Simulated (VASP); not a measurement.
# Find the fault: MgO, NMR shieldings and orbital susceptibility

MgO, Fm-3m (no. 225), 2 atoms in the cell. PBE, GIPAW shieldings; PAW potentials Mg, O (PBE set).

The run ends normally, but its results are wrong: isotropic shielding off by up to 3.4 ppm.

The input:

INCAR:
```
GGA = PE
PREC = Accurate
ENCUT = 600
EDIFF = 0.01
LREAL = F
LASPH = T
ALGO = Normal
NELM = 120
LWAVE = F
LCHARG = F
LCHIMAG = T
LNMR_SYM_RED = T
NLSPLINE = T
ISMEAR = 0
SIGMA = 0.01
KPAR = 2
```

KPOINTS:
```
Automatic mesh
0
Gamma
  8 8 8
  0 0 0
```

POSCAR:
```
MgO
1.0
    0.0000000000      2.0970013927      2.0970013927
    2.0970013927      0.0000000000      2.0970013927
    2.0970013927      2.0970013927      0.0000000000
Mg O
1 1
Direct
    0.0000000000      0.0000000000      0.0000000000
    0.5000000000      0.5000000000      0.5000000000
```

Commands:
```
cat potpaw_PBE.64/Mg/POTCAR potpaw_PBE.64/O/POTCAR > POTCAR
mpirun -np 2 vasp_std > vasp.out
```

## Answer

Cause: threshold far too loose.

Changes that mend it:
```
- EDIFF = 0.01
+ EDIFF = 1e-08
```

The working inputs serve as the yardstick here. Their own meshes and cutoffs needn't be converged.

Time and hardware: 3 timed runs behind this (inputs of 2 atoms) took 20 s to 26 min of wall time each, on 2 MPI ranks of AMD EPYC 9R45 (Zen 5). For example: PBE relaxation, 26 min. The hosts were shared with other jobs, which can slow a run.
